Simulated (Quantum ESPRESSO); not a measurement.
## TiPt under changes of volume

One of the cells (16.261 Å³/atom); the others are scaled copies at fixed shape and fractional positions:

```
CELL_PARAMETERS angstrom
3.19200 0.00000 0.00000
0.00000 3.19200 0.00000
0.00000 0.00000 3.19200
ATOMIC_POSITIONS crystal
Pt 0.00000 0.00000 0.00000
Ti 0.50000 0.50000 0.50000
```

| Item | Value |
| --- | --- |
| Program | Quantum ESPRESSO 7.5 |
| Functional | PBE |
| Potentials or basis | SSSP 1.3 efficiency PBE |
| Cutoff | 748 eV |
| Density cutoff | 5987 eV |
| k mesh | 8 × 8 × 8 |
| Occupations | fermi-dirac, width 0.05 eV |
| Spin | no spin polarisation |

```csv
volume (Å³/atom),energy over the lowest point (meV/atom),pressure (GPa)
15.286,23.03,10.1
15.611,7.10,5.5
15.936,0.00,1.4
16.261,0.77,-2.3
16.587,8.57,-5.5
16.912,22.66,-8.4
17.237,?,?
```

Problem. What does the run at 17.237 Å³/atom give?

Solution. Energy over the lowest point 42.35 meV/atom; pressure -11.0 GPa.

Worked out: A Birch-Murnaghan fit of order 3 (a polynomial in V^(-2/3)) to the other rows has its minimum at 16.06 Å³/atom with B0 = V·E''(V) = 183 GPa and B' = 4.6. It gives 42.33 meV/atom at 17.237 Å³/atom, against the run's 42.35, and -dE/dV = -11.0 GPa, against -11.0.

Energies are extrapolated to zero smearing.

Timing: 7 timed runs behind this (PBE single point; inputs of 2 atoms) took 28 to 37 s of wall time each (median 33 s), on one thread of Arm Neoverse V1. Launch command: `OMP_NUM_THREADS=1 pw.x -in pw.in > pw.out`. The hosts were shared with other jobs, which can slow a run.
